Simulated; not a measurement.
Crystal: TaCo3.

```xyz
4
Lattice="3.6700 0.0000 0.0000 0.0000 3.6700 0.0000 0.0000 0.0000 3.6700" Properties=species:S:1:pos:R:3 pbc="T T T"
Ta    0.0000    0.0000    0.0000
Co    1.8350    1.8350    0.0000
Co    1.8350    0.0000    1.8350
Co    0.0000    1.8350    1.8350
```

Base run:

* Program: an electronic-structure code
* Functional: PBEsol
* Potentials or basis: built-in PAW
* Cutoff: 420 eV (not typed: the program's choice for these potentials)
* k mesh: 6 × 6 × 6
* Occupations: fermi-dirac, width 0.05 eV
* Spin: collinear spin, ferromagnetic start
* Starting moments: [0.0, 1.0, 1.0, 1.0] μB
* Fixed moment: 3 μB

Its results: pressure -8.7 GPa; site moments Ta -0.08; Co +1.06 μB.

Question: After a change of settings the same cell gave: pressure 14.8 GPa; site moments Ta +0.50; Co +2.17 μB. Which change was it?
A. fixed moment from 3 μB to 6 μB; moments at the start from [0.0, 1.0, 1.0, 1.0] to [0.0, 2.0, 2.0, 2.0]
B. fixed moment from 3 μB to 7.5 μB; moments at the start from [0.0, 1.0, 1.0, 1.0] to [0.0, 2.5, 2.5, 2.5]
C. fixed moment from 3 μB to 4.5 μB; moments at the start from [0.0, 1.0, 1.0, 1.0] to [0.0, 1.5, 1.5, 1.5]
D. fixed moment from 3 μB to 12 μB; moments at the start from [0.0, 1.0, 1.0, 1.0] to [0.0, 4.0, 4.0, 4.0]

Answer: B.

Caveats: the total moment is fixed, so each spin has its own Fermi level; the PAW data sets come from PBE, with cores solved anew for the run's functional, which leaves a small shift of forces and pressure; the thresholds are loose for stress.

Timing: 7 timed runs behind this (PBEsol single point; inputs of 4 atoms) took 1.6 to 2.2 s of wall time each (median 1.9 s), on 2 threads of Intel Xeon 6975P-C (Granite Rapids). Launch command: `dft run input.yaml --threads 2 --pin off --max-ram 5632MiB --backend cpu --events-out ev --progress --plain --runs-dir out`. The hosts were shared, and the program was a development build.
